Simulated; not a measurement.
# Response of Ti$_{2}$Pd to small distortions

```
CELL_PARAMETERS angstrom
-1.54500 1.54500 5.02700
1.54500 -1.54500 5.02700
1.54500 1.54500 -5.02700
ATOMIC_POSITIONS crystal
Ti 0.34000 0.34000 0.00000
Ti 0.66000 0.66000 0.00000
Pd 0.00000 0.00000 0.00000
```

Atoms are numbered in the order listed.

The geometry is COD entry 1522585, unchecked; take it as a test cell.

Spin polarisation is left out, and whether a magnetic state lies lower isn't shown here.

Computed with an electronic-structure code, DFT, PBEsol, PAW with the program's default frozen-core files, scalar-relativistic.

Settings: a Γ-centred 16×16×16 k mesh, Fermi–Dirac smearing of 0.05 eV, cutoff 420 eV, no spin polarisation; the PAW files were made with PBE, and the program remakes their frozen cores for this functional.

The unchanged cell is at -3.42 GPa.

In a metal, stresses and small energies carry noise from the k mesh.

x, y and z are the Cartesian axes of the cell as listed; fractional coordinates follow a strain, and an engineering shear is twice the off-diagonal strain component.

**Question.** With this change (equal xy, yz and zx engineering shear strains of -2 %), what becomes of the energy and stress and forces?

**Answer.** Energy change +5.0 meV/atom; stress change (xx, yy, zz, yz, xz, xy) 0.14, 0.14, 0.15, 1.86, 1.86, 1.39 GPa, compression positive; change of the force on Ti2 (-0.040, -0.040, -0.005) eV/Å.

**Question.** With this change (equal xy, yz and zx engineering shear strains of -1 %), what becomes of the energy and stress and forces?

**Answer.** Energy change +1.2 meV/atom; stress change (xx, yy, zz, yz, xz, xy) 0.03, 0.03, 0.04, 0.91, 0.91, 0.68 GPa, compression positive; change of the force on Ti2 (-0.020, -0.020, -0.001) eV/Å.

**Question.** With this change (equal xy, yz and zx engineering shear strains of +1 %), what becomes of the energy and stress and forces?

**Answer.** Energy change +1.2 meV/atom; stress change (xx, yy, zz, yz, xz, xy) 0.03, 0.03, 0.04, -0.88, -0.88, -0.65 GPa, compression positive; change of the force on Ti2 (0.020, 0.020, -0.001) eV/Å.

**Question.** With this change (equal xy, yz and zx engineering shear strains of +2 %), what becomes of the energy and stress and forces?

**Answer.** Energy change +4.7 meV/atom; stress change (xx, yy, zz, yz, xz, xy) 0.13, 0.13, 0.15, -1.74, -1.74, -1.27 GPa, compression positive; change of the force on Ti2 (0.040, 0.040, -0.005) eV/Å.

Cost: 5 timed runs behind this (inputs of 3 atoms) took 51 to 95 s of wall time each (median 62 s), on one thread of Arm Neoverse V1 or Arm Neoverse V2. Launch command: `dft run input.yaml --threads 1 --pin off --max-ram 4096MiB --backend cpu --events-out ev --progress --plain --runs-dir out`. The hosts were shared, and the program was a development build.
